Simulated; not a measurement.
All numbers below come from DFT PBE, scalar-relativistic, plane waves, PAW. All cells share a 420 eV cutoff and Γ-centred k meshes spaced at most about 0.3 Å⁻¹ (2π included). No spin polarisation.

All energies are static (0 K, no zero-point motion).

Compare these two cells of SiC, each relaxed at this level.

1.

```cif
data_structure
_symmetry_space_group_name_H-M 'P6_3mc'
_symmetry_Int_Tables_number 186
_cell_length_a 3.0947
_cell_length_b 3.0947
_cell_length_c 15.1881
_cell_angle_alpha 90.000
_cell_angle_beta 90.000
_cell_angle_gamma 120.000
_cell_volume 125.97
loop_
_atom_site_label
_atom_site_type_symbol
_atom_site_symmetry_multiplicity
_atom_site_Wyckoff_symbol
_atom_site_fract_x
_atom_site_fract_y
_atom_site_fract_z
_atom_site_occupancy
Si1 Si 2 b 0.33333 0.66667 0.14229 1
Si2 Si 2 a 0.00000 0.00000 0.47552 1
Si3 Si 2 b 0.66667 0.33333 0.30877 1
C1 C 2 a 0.00000 0.00000 0.35016 1
C2 C 2 b 0.33333 0.66667 0.01732 1
C3 C 2 b 0.66667 0.33333 0.18380 1
```

2.

```cif
data_structure
_symmetry_space_group_name_H-M 'P6_3mc'
_symmetry_Int_Tables_number 186
_cell_length_a 3.0918
_cell_length_b 3.0918
_cell_length_c 5.0740
_cell_angle_alpha 90.000
_cell_angle_beta 90.000
_cell_angle_gamma 120.000
_cell_volume 42.00
loop_
_atom_site_label
_atom_site_type_symbol
_atom_site_symmetry_multiplicity
_atom_site_Wyckoff_symbol
_atom_site_fract_x
_atom_site_fract_y
_atom_site_fract_z
_atom_site_occupancy
Si1 Si 2 b 0.33333 0.66667 0.00456 1
C1 C 2 b 0.33333 0.66667 0.38044 1
```

Task: Which would you expect to be lower, and how large is the difference?

Result: Cell 1 is lower, by 4 meV/atom. Cell 1 has space group P6_3mc (No. 186), 10.5 Å³/atom and a gap of 2.03 eV on its mesh; cell 2 has the wurtzite type, space group P6_3mc (No. 186), 10.5 Å³/atom and a gap of 2.31 eV. In cell 1, Si on its first site is surrounded by 4 C at 1.89–1.90 Å; around Si on its second site lie 4 C at 1.90 Å; around C on its first site lie 4 Si at 1.89–1.90 Å; 3 more sites not described. In cell 2, Si is surrounded by 4 C at 1.89–1.91 Å; C is surrounded by 4 Si at 1.89–1.91 Å. Origin: cell 1 and cell 2, each reached from a cell as deposited in COD, among other starts. Shaken at random and relaxed again, cell 2 came back. Checks on cell 1: no imaginary mode at Γ (other wave vectors untested). Checks on cell 2: no imaginary mode on a 3×3×1 q mesh.

Kohn–Sham gaps at this level usually fall short of measured ones.
